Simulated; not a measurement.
## One input on several machines: HSE06, a 2×2×1 supercell of KTe (P6_3/mmc), atoms displaced at random by about 0.04 Å along each cell vector

The runs below are of the program on an Arm Neoverse N1 node (56 of its 64 cores, memory capped at 64 GiB); a node with four NVIDIA GB300 Max-Q cards and 144 Grace (Neoverse V2) cores; a node with four NVIDIA GB200 cards and 144 Grace (Neoverse V2) cores; a node with eight NVIDIA H100 80GB cards and 96 AMD EPYC 7R13 cores; an Intel Xeon 6975P-C node (Granite Rapids, 96 cores, 192 hardware threads, 360 GiB), one at a time and with no other job on the machine; times are wall-clock times from launch to exit. Times and memory are rounded to two significant figures, and ratios are formed from the unrounded values. A row is a single run, so small differences between rows aren't established. System services beside the runs took up to 5 cores (rounded up). Runs with a thread on every core shared the cores with them. Precision is the program's default, which can work at lower precision in parts of a run. Card memory is the largest of readings taken every 0.4 s, so short peaks can be missed, and it isn't given for runs under about 3 s. It shows what a run took, which needn't be the least that it can run in: the program holds more work at once where threads and free memory allow.

Commands are shown without the flags for output files and display.

The PAW files were made with PBE. For this functional the program regenerates the frozen cores at set-up.

- atoms: 32
- valence electrons: 400
- cell volume: 1348 Å³
- cutoff (chosen by the program): 420 eV
- k mesh: 1×1×1
- k points solved: 1
- symmetry operations used (translations within a supercell counted): 1
- plane waves at Γ: 26375
- dense FFT grid: 80×80×90
- bands at the start: 240
- spin: none
- first density: atoms corrected by the program's trained network

Input used:

```yaml
crystal:
  lattice:
    - [11.255944, 0.000000, 0.000000]
    - [-5.627972, 9.747934, 0.000000]
    - [0.000000, 0.000000, 12.287825]
  atoms:
    - { symbol: K, position: [-0.003903, -0.000146, -0.002995] }
    - { symbol: K, position: [-0.001247, 0.001061, 0.498346] }
    - { symbol: K, position: [0.160928, 0.335185, 0.244438] }
    # ... 28 more atoms, left out here ...
    - { symbol: Te, position: [0.662554, 0.834037, 0.865728] }
kpoints:
  mp_grid: { grid: [1, 1, 1] }
hamiltonian:
  xc: hse06
scf:
  occupations: { method: fermi_dirac, width: 0.1 }
  lower_state_search: standard
  convergence: { dr2_threshold: 1.0e-8 }
output: { forces: true, stress: true }
```

The log of this input tells: SCF threshold loose for stress (1e-8 against 1.6e-9 eV); exchange threshold loose for stress (1e-6 against 1.6e-7 eV); exchange on 45×45×54 points. «SCF threshold loose for stress (a against b)»: the program warns that its threshold a on the density residual is looser than the b that it advises where a stress is wanted. The warning is on the threshold set and not on the residual reached, which can lie below it; a run set to the advised value can need more iterations. «exchange threshold loose for stress (a against b)»: the same warning for the energy threshold of a hybrid's exchange loop, again on the value set and not on the value reached. «exchange on a×b×c points»: exact exchange forms its pair densities on this grid and not on the dense one, without the augmentation charges, which are treated apart.

```
           machine share                                           command  wall time  SCF clock  outside it  CPU time  SCF iterations  exchange cycles  threads  host memory (GiB)  fullest card (GiB)                             remarks
               1 × GB200  dft run input.yaml --backend cuda --devices 1      6.9 s      3.7 s       3.2 s   4.0 min              20                2      144                8.6                 7.1                   band table 0.22 s
               1 × GB300  dft run input.yaml --backend cuda --devices 1      9.3 s      6.0 s       3.3 s   4.1 min              20                2      144                9.0                 7.1                   band table 0.34 s
                1 × H100  dft run input.yaml --backend cuda --devices 1      7.5 s      4.4 s       3.0 s   2.4 min              20                2       96                6.5                 6.0                   band table 0.27 s
   96 threads, EPYC 7R13               dft run input.yaml --backend cpu       19 s       18 s       1.2 s    21 min              19                2       96                6.4                                        band table 1.9 s
96 threads, Xeon 6975P-C               dft run input.yaml --backend cpu       13 s       11 s       1.1 s    11 min              19                2       96                7.1                      band table 0.88 s; workers unbound
```

The SCF clock is the program's own. It runs from the start of the first SCF loop to the final result and holds forces, stress, later SCFs and response steps. Outside it lie start-up, exit and the set-up ahead of the first loop, which depends on the cell and the method.

On cards the PAW terms of the exact-exchange stress are formed on the host, whole or in part, so cards needn't shorten that step. SCF iterations are those that the program logged, summed over all steps and exchange cycles of a run; an SCF made in search of a lower state can go uncounted. A hybrid's count includes the PBE SCF that it starts from. Runs at Γ alone can use real arithmetic, which is cheaper than at other k points.

«band table a s»: behind the SCF the program solved its bands further for a band table, asked for or not, which took a s of the SCF clock (told where that is 5 % of it or more). «workers unbound»: the program didn't bind its workers to cores in this run.

The machines don't compute alike at the default precision: the logs show emulated matrix products on GB200 and GB300, and some doubles held as pairs of floats on GB300.

The runs on cards also kept host threads busy (see the CPU time), so differences between cards can come from their hosts too.

Among these rows the slowest by wall time (96 threads, EPYC 7R13) takes 2.8 times as long as the fastest (1 × GB200). Up to 46 % of a wall time lies outside the SCF clock (1 × GB200), so the wall times show the speed at the clocked work only in part. On the SCF clock alone the slowest (96 threads, EPYC 7R13) takes 4.9 times as long as the fastest (1 × GB200).

The gap on the SCF clock between 1 × GB300 and 1 × GB200 (6.0 s against 3.7 s) wasn't traced.

Problem. How long does the same input take on 56 threads, Neoverse N1 (taskset -c 8-63 dft run input.yaml --backend cpu --max-ram 64GiB)?

Solution. 28 s, in 19 SCF iterations, 1.4 times the time on 96 threads, EPYC 7R13; peak host memory 4.7 GiB. It made 2 exchange cycles. Remarks: band table 1.8 s.
